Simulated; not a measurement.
Runs of the program on NaNiO2. The structure is trigonal, space group R-3m (No. 166). The conventional cell has a = 2.945 Å, b = 2.945 Å, c = 15.519 Å, α = 90.00°, β = 90.00°, γ = 120.00°. Around Ni (site symmetry -3m) lie 6 O at 1.97 Å. Na (site symmetry -3m) is surrounded by 6 O at 2.33 Å. O (site symmetry 3m) is surrounded by 3 Ni at 1.97 Å. Measurements of this composition are mostly on another form, of space group No. 12.

| task | level | cutoff (eV) | basis error allowed | pressure (GPa) | moment (μB) | largest force (eV/Å) |
| --- | --- | --- | --- | --- | --- | --- |
| single point | PBEsol | 427 | 0.001 eV/atom | -1.2 | 1.00 | 0.32 |
| band structure | r2SCAN | 395 | 0.002 eV/atom | 0.1 | 1.00 | (a) |
| band structure | LDA | 395 | 0.002 eV/atom | -7.9 | 1.00 | 0.53 |
| band structure | PBEsol | 395 | 0.002 eV/atom | -1.2 | 1.00 | 0.32 |

Alike in all rows: potentials or basis all-electron LAPW, scalar-relativistic; spin collinear, ferromagnetic start; cell as given; k mesh 10 × 10 × 10; smearing fermi-dirac 0.05 eV.

Q: Estimate the missing entries.

A: (a) 0.03.

Caveats: a cell with one magnetic atom can't hold antiferromagnetic order, which such compounds often take.

Not every run made on this cell is shown here.

Wall time of the runs with 4 atoms in the input: LDA band structure, 37 s; PBEsol band structure, 38 s; PBEsol single point, 42 s; r2SCAN band structure, 48 s. They ran on 4 threads of Arm Neoverse V2. Each time covers all that its run computed. The hosts were shared, so the times are rough. The program was a development build.
